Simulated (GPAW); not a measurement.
Runs of GPAW 26.7.0 on Ti. Symmetry: P6_3/mmc, No. 194, hexagonal system. The conventional cell has a = 2.950 Å, b = 2.950 Å, c = 4.680 Å, α = 90.00°, β = 90.00°, γ = 120.00°. Ti (site symmetry -6m2) is surrounded by 12 Ti at 2.89 to 2.95 Å. 

```csv
task,level,potentials or basis,cell,optimizer,fmax,max steps,target pressure,band path,gap on the mesh (eV),pressure (GPa),relaxed volume (Å³/atom)
relaxation of cell and atoms,r2SCAN+D3(BJ),"GPAW PAW data sets (gpaw-data 1.2.1), pw",relaxed,FIRE,0.05 eV/Å,60,-,-,none,-0.1,(a)
relaxation of cell and atoms,PW91,"PAW data sets generated in the run's folder for this functional, pw",relaxed to 5 GPa,FIRE,0.01 eV/Å,100,5 GPa,-,none,5.0,-
relaxation of cell and atoms,AM05+D4,"PAW data sets generated in the run's folder for this functional, pw",relaxed,FIRE,0.02 eV/Å,100,-,-,none,-0.1,16.58
band structure,LDA,"the program's PAW data sets (release 1.2.1) made for this functional, pw",as given,-,-,-,-,"GMKGALHA,LM,KH",-,-10.2,-
```

Alike in all rows: no spin polarisation; k mesh 7 × 7 × 4; cutoff (eV) 600; smearing fermi-dirac 0.05 eV.

Task: Fill in the values left out.

Result: (a) 16.90.

Caveats: the real-space grid changes only in steps as the cell moves (some runs); pairwise dispersion overbinds metals, which lowers pressure and volume (some runs); the PAW data sets were made with another functional, which shifts forces and pressure a little (some runs).

A gap of «none» marks a metal or a gap under the smearing width.

Wall-clock times with 2 atoms in the input: LDA band structure, 29 s; AM05+D4 cell relaxation, 2.8 min; r2SCAN+D3(BJ) cell relaxation, 3.5 min; PW91 cell relaxation, 3.8 min. They ran on one thread of AMD EPYC 7R43 (Zen 3). The times give a sense of scale, and aren't a controlled comparison. The hosts were shared with other jobs.
